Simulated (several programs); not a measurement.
## AlAs (F-43m) from semi-empirical methods to plane-wave DFT

Measured values to be reproduced:
- band gap: 2.153 eV (indirect gap; 300 K; a printed reference work on property tables of III-V semiconductor materials)
- volume: 22.67 Å³ an atom (from the lattice constants; cubic lattice constant; 300 K; a printed reference work on crystal structure and lattice constants of semiconductors)

AlAs (started from an entry of an open crystallographic database), relaxed with r2SCAN in the unnamed code, was computed with several methods. The symmetry is F-43m (No. 216, cubic); a = 5.678 Å in the conventional setting, 22.88 Å³ an atom. Al has 4 As at 2.46 Å; As has 4 Al at 2.46 Å. Spin-unpolarised throughout.

Space group F-43m (No. 216). a = 5.678 Å, b = 5.678 Å, c = 5.678 Å, α = 90.00°, β = 90.00°, γ = 90.00°
```
atom  site  symmetry       x       y       z
  Al    4a      -43m  0.0000  0.0000  0.0000
  As    4d      -43m  0.2500  0.2500  0.7500
```

Gaps and times are for a single point on this cell; volume and bulk modulus come from each method's own relaxation or energy curve at fixed shape. Times are rough, from shared hosts (Arm Neoverse N1; Arm Neoverse V1; NVIDIA H100 80GB HBM3), and each method has its own mesh and cell size. PM6 (MOPAC), PM7 (MOPAC), GFN1-xTB (tblite), GFN2-xTB (tblite) treat a cluster of cells at its zone centre, which samples few k points: where these miss a band edge, the gap comes out too large for that reason alone. Gaps from k meshes are read at a limited set of points (mesh, symmetry points, PBE's band edges), so each method's own least gap may be somewhat smaller. xTB and the PM methods were fitted mostly to molecules, and can miss a solid's gap by electronvolts. Minimal bases can be far off for gaps. Times of the plane-wave ladder aren't listed, since it ran on unlike processors and cards. GLLB-SC's gap includes the derivative discontinuity. G0W0 is at finite bands, cutoff and mesh. d marks a direct gap, i an indirect one (no mark: not told apart), a dash a value that wasn't computed or didn't pass its checks.

```
                               method              kind  gap (eV)  own volume (Å³/atom)  bulk modulus (GPa)  atoms computed  processor time
                               PBEsol         semilocal         –                 22.84                   –               2               –
 light PBE (260 eV and a coarse mesh)  light plane-wave    1.44 i                     –                   –               2           1.2 s
                                  LDA         semilocal    1.37 i                 22.29                   –               2               –
                                  PBE         semilocal    1.46 i                 23.49                  67               2               –
                        PBE/SZV (CP2K)       small basis    2.29 d                 24.48                  67               2               –
                PBE/single zeta (GPAW)       small basis    1.66 d                     –                   –               2               –
                              PBE+SOC         semilocal    1.36 i                     –                   –               2               –
                               r2SCAN         semilocal    1.81 i                 22.88                  76               2               –
                     GFN2-xTB (tblite)     tight binding      1.75                 24.13                  55         cluster               –
                        GLLB-SC (GPAW)   model potential      2.52                     –                   –               2               –
                     GFN1-xTB (tblite)     tight binding      0.57                     –                   –         cluster               –
                       PBE/DZVP (CP2K)       small basis    1.62 i                 23.71                  67               2               –
                           PM6 (MOPAC)    semi-empirical      3.21                     –                   –         cluster               –
                           PM7 (MOPAC)    semi-empirical      7.65                 22.27                 152         cluster               –
   G0W0@PBE (260 eV screening cutoff)         many-body      2.21                     –                   –               2               –
   G0W0@LDA (140 eV screening cutoff)         many-body      2.03                     –                   –               2               –
G0W0@r2SCAN (180 eV screening cutoff)         many-body      2.33                     –                   –               2               –
 G0W0@HSE06 (180 eV screening cutoff)         many-body      2.46                     –                   –               2               –
  G0W0@PBE0 (180 eV screening cutoff)         many-body      2.63                     –                   –               2               –
                                 PBE0            hybrid    2.75 i                     –                   –               2               –
                                HSE06            hybrid    2.09 i                 22.94                   –               2               –
                             DDH-PBE0            hybrid    2.00 i                     –                   –               2               –
                         Hartree-Fock    exact exchange    7.39 i                     –                   –               2               –
                              r2SCANh            hybrid    2.26 i                     –                   –               2               –
                            HSE06+SOC            hybrid    2.00 i                     –                   –               2               –
```

Against HSE06 (2.09 eV) and with closed or daggered gaps left aside, the nearest gap at the points sampled is that of G0W0@LDA (140 eV screening cutoff) (-0.06 eV) and the farthest that of PM7 (MOPAC) (+5.56 eV). HSE06 is only a yardstick of convenience, and nearness to it can be luck.

Volumes against r2SCAN's: PBEsol -0.2 %, LDA -2.6 %, PBE +2.7 %, PBE/SZV (CP2K) +7.0 %, GFN2-xTB (tblite) +5.5 %, PBE/DZVP (CP2K) +3.6 %, PM7 (MOPAC) -2.6 %, HSE06 +0.2 %.

Comparison with experiment:
- Band gap, measured 2.153 eV: light PBE (260 eV and a coarse mesh) -0.71 eV, LDA -0.79 eV, PBE -0.69 eV, PBE/SZV (CP2K) +0.14 eV, PBE/single zeta (GPAW) -0.49 eV, PBE+SOC -0.79 eV, r2SCAN -0.34 eV, GFN2-xTB (tblite) -0.40 eV, GLLB-SC (GPAW) +0.37 eV, GFN1-xTB (tblite) -1.59 eV, PBE/DZVP (CP2K) -0.53 eV, PM6 (MOPAC) +1.06 eV, PM7 (MOPAC) +5.50 eV, G0W0@PBE (260 eV screening cutoff) +0.05 eV, G0W0@LDA (140 eV screening cutoff) -0.13 eV, G0W0@r2SCAN (180 eV screening cutoff) +0.17 eV, G0W0@HSE06 (180 eV screening cutoff) +0.30 eV, G0W0@PBE0 (180 eV screening cutoff) +0.48 eV, PBE0 +0.60 eV, HSE06 -0.06 eV, DDH-PBE0 -0.15 eV, Hartree-Fock +5.23 eV, r2SCANh +0.11 eV, HSE06+SOC -0.15 eV.
- Volume, measured 22.67 Å³ an atom: PBEsol +0.8 %, LDA -1.7 %, PBE +3.6 %, PBE/SZV (CP2K) +8.0 %, r2SCAN +0.9 %, GFN2-xTB (tblite) +6.4 %, PBE/DZVP (CP2K) +4.6 %, PM7 (MOPAC) -1.8 %, HSE06 +1.2 %.
The calculations are for a static lattice; samples hold vibrations, temperature and, in optical gaps, excitons. A measured value is shown where most reports agree with it, and only for the quantities listed.

Only the rows marked +SOC include spin-orbit coupling.
